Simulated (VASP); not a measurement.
Wanted: the native input for a VASP 6.6.1 run.

```yaml
Task: optical spectrum
Functional: PBE
Dispersion: TS
Potentials_or_basis: VASP PAW PBE potentials, release 54 (Ta, C)
Cutoff: 500 eV
k_mesh: 7 × 7 × 5
Occupations: gaussian, width 0.01 eV
Spin: spin-orbit coupling, no magnetisation
Further_INCAR_settings: ALGO = Normal; EDIFF = 1e-06; NBANDS = 62
```

The structure of Ta2C lies in POSCAR:

```
Ta2C
1.0
    3.2540189832      0.0000000000      0.0000000000
   -1.6270094916      2.8180631038      0.0000000000
    0.0000000000      0.0000000000      5.1822916058
Ta C
2 1
Direct
    0.6666666667      0.3333333333      0.7479900000
    0.3333333333      0.6666666667      0.2520100000
    0.0000000000      0.0000000000      0.0000000000
```

The cell isn't the ideal one: volume scaled by 1.15.

One way to write it, as run:

INCAR

```
SYSTEM = Ta2C
PREC = Accurate
ENCUT = 500
EDIFF = 1E-6
ISMEAR = 0
SIGMA = 0.01
LREAL = .FALSE.
LASPH = .TRUE.
NELM = 80
ALGO = Normal
ISIF = 2
LWAVE = .FALSE.
LCHARG = .FALSE.
MAGMOM = 0 0 0 0 0 0 0 0 0
LORBIT = 11
LSORBIT = .TRUE.
GGA_COMPAT = .FALSE.
LMAXMIX = 4
GGA = PE
IVDW = 2
LOPTICS = .TRUE.
NBANDS = 62
NEDOS = 2000
CSHIFT = 0.1
```

KPOINTS

```
Automatic mesh
0
G
  7 7 5
  0 0 0
```

Potentials or basis: VASP PAW PBE potentials, release 54 (Ta, C).

Run with:

```bash
$ cat potpaw_PBE.54/Ta/POTCAR potpaw_PBE.54/C/POTCAR > POTCAR
$ mpirun -np 1 vasp_ncl > vasp.out
```

It gave:

```
Pressure                                              : -36.7 GPa
Largest force                                         : 0.718 eV/Å
Valence electrons inside the program's atomic spheres : Ta 4.38; C 2.35
Hirshfeld charges                                     : Ta +0.20; C -0.41 e
Dispersion energy per atom                            : -0.667 eV
```

Caveat: spectra need much finer meshes, so this one isn't converged; independent-particle spectra lack excitons.

It took 3.5 min on 1 thread of Intel(R) Xeon(R) Platinum 8488C (Sapphire Rapids) (shared host), peak memory 0.4 GiB.
